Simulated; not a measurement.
Ga2Os (Fddd) from a database of computed structures, relaxed with r2SCAN, was run under altered settings. All numbers are computed, without spin polarisation but where a row says otherwise.

```yaml
crystal:
  lattice:
    - [0.00000, 4.12857, 4.35284]
    - [2.35891, 0.00000, 4.35284]
    - [2.35891, 4.12857, 0.00000]
  atoms:
    - { symbol: Ga, position: [0.41735, 0.08265, 0.41735] }
    - { symbol: Ga, position: [0.08265, 0.41735, 0.08265] }
    - { symbol: Ga, position: [0.83265, 0.16735, 0.83265] }
    - { symbol: Ga, position: [0.16735, 0.83265, 0.16735] }
    - { symbol: Os, position: [0.75000, 0.75000, 0.75000] }
    - { symbol: Os, position: [0.50000, 0.50000, 0.50000] }
```

The base run's other keys:
```yaml
kpoints:
  mp_grid: { grid: [6, 6, 6] }
hamiltonian:
  xc: pbe
scf:
  occupations: { method: fixed }
  n_extra_bands: 5
```

It takes 6 iterations with 1641 plane waves at 420 eV and 46 k points, and leaves a mean stress of +5.82 GPa. The gap over this mesh is 0.727 eV. It ran on 4 threads of Intel(R) Xeon(R) Processor @ 2.50GHz (Skylake/Cascade Lake), with other jobs on the host.

Outcomes, with energy and stress as changes against the base:
```csv
setting,outcome,ΔF (meV/atom),Δ mean stress (GPa),gap on the mesh (eV),iterations,wall time
scf.mixing.preconditioner: resta,converged,0.0,0.00,0.727,6,8.2 s
accuracy: high,converged,0.0,0.00,0.727,9,9.8 s
basis.ecutrho_ratio: 8,converged,0.0,0.00,0.727,6,8.8 s
hamiltonian.xc: r2scan (cutoff then 500 eV),converged,–,-5.84,0.928,8,20 s
hamiltonian.pseudopotentials: nc (cutoff then 1088 eV),converged,–,+0.27,0.722,7,23 s
scf.mixing.ndim: 30,converged,0.0,0.00,0.727,6,8.6 s
scf.occupations: fermi_dirac 0.05,converged,0.0,0.00,0.727,6,8.6 s
basis.ecutwfc: 350,"converged, warned",+7.0,+0.10,0.727,6,6.7 s
basis.ecutwfc: 300,"converged, warned",+131,+1.04,0.728,7,5.8 s
scf.occupations: methfessel_paxton 0.05,converged,0.0,0.00,0.727,6,8 s
"kpoints.mp_grid.grid: [3, 3, 3]",converged,+5.9,0.00,0.718,6,3.4 s
```
A dash marks a value that wasn't obtained or can't be compared. Stress is positive in compression. The base took 9.3 s.

- hamiltonian.xc: r2scan. The cutoff follows the functional, from 420 to 500 eV. The mean stress moves by -5.84 GPa and the gap on the mesh by +0.201 eV (to 0.928). It's another functional on the same cell, so totals aren't comparable.
- hamiltonian.pseudopotentials: nc. Another set of potentials replaces the default one; the cutoff becomes 1088 eV and the cell holds 84 electrons (base 84). The mean stress moves by +0.27 GPa and the gap on the mesh by -0.005 eV (to 0.722). Totals and absolute levels hang on the potentials; gap and stress can be compared.
- basis.ecutwfc: 350. 1271 plane waves in place of 1641. The free energy moves by +7.0 meV an atom, the mean stress by +0.10 GPa and the gap on the mesh by 0.000 eV (to 0.727). The basis is too small: these are errors of the cutoff. Warned: cutoff below recommended.
- basis.ecutwfc: 300. 1001 plane waves in place of 1641. The free energy moves by +131 meV an atom, the mean stress by +1.04 GPa and the gap on the mesh by +0.001 eV (to 0.728). The basis is too small: these are errors of the cutoff. Warned: cutoff below recommended.

Within 1 meV an atom, 0.1 GPa and 0.005 eV of the base stay: scf.mixing.preconditioner: resta; accuracy: high; basis.ecutrho_ratio: 8; scf.mixing.ndim: 30; scf.occupations: fermi_dirac 0.05; scf.occupations: methfessel_paxton 0.05.

No spin-orbit coupling is included; it can move band edges with weight on the heavy atoms by tenths of an eV.
